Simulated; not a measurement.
**Point defect: Se on an O site in CO2**

All numbers below come from DFT PBE+D3(BJ), scalar-relativistic, plane waves, PAW. Run with 420 eV cutoff, 2×2×2 k-mesh, Gaussian smearing of 0.01 eV, collinear spin in charge +1, -1 alone.

Host crystal, relaxed:

```
C O
1.0
     2.79557   -2.51334    0.00000
     2.79557    2.51334    0.00000
     0.00000    0.00000    6.74304
C O
2 4
Direct
  0.00000 0.00000 0.00000
  0.50000 0.50000 0.50000
  0.81328 0.18672 0.89662
  0.18672 0.81328 0.10338
  0.68672 0.31328 0.39662
  0.31328 0.68672 0.60338
```

Supercell of 48 atoms, rows in host cell vectors: 2 -2 0; 0 -2 -1; 2 0 -1. Atoms relax at the host's cell, keeping the symmetry that the supercell leaves at the site. The cell is small, so energies carry finite-size errors of tenths of an eV. The host's Kohn–Sham gap is 6.53 eV. Atoms are taken from and returned to the elements' standard states. Charged cells are corrected for image charges with the computed static dielectric tensor (mean 2.1) and aligned with the host's potential at far atoms (alignment terms reach 0.55 eV; the program doubts the alignment in some charges, where it is up to 0.55 eV). No band-filling term is added, and the Fermi level counts from the host's valence band top.

Defect: Se on an O site at (0.813, 0.187, 0.897) of the host cell.

Problem. What is the formation energy of the neutral defect?

Solution. 3.39 eV.

Problem. Does the neutral defect carry a moment, and how do its surroundings relax?

Solution. The neutral run had no spin polarisation, so a moment wasn't tested. The nearest neighbours before are 1 C at 1.17 Å; after relaxation the atoms near the site are 1 C at 1.71 Å, 1 O at 2.87 Å; the largest move is 0.40 Å.

Problem. Charges +1, 0, -1 were computed. Which is stable where in the gap?

Solution. Among the charges computed the stable one is +1 at the valence band top, changing to 0 at 0.23 eV. In charge -1 the extra carrier would gain by moving to a band edge of the host, so it isn't bound in the gap. Levels between neighbouring charges: (+1/0) 0.23 eV, (0/-1) 7.43 eV.

Wall-clock times with 48 atoms in the input, where recorded: PBE+D3(BJ) single point, 5 s on 4 threads of Intel Xeon 6975P-C (Granite Rapids); PBE+D3(BJ) relaxation (3 runs), 3.5 to 29 min each on 4 threads of Arm Neoverse V1. Launch command: `dft run input.yaml --threads 4 --pin off --max-ram 6144MiB --backend cpu --events-out ev --progress --plain --runs-dir out`. Each time covers all that its run computed. The machines were shared, and the program was a development build.
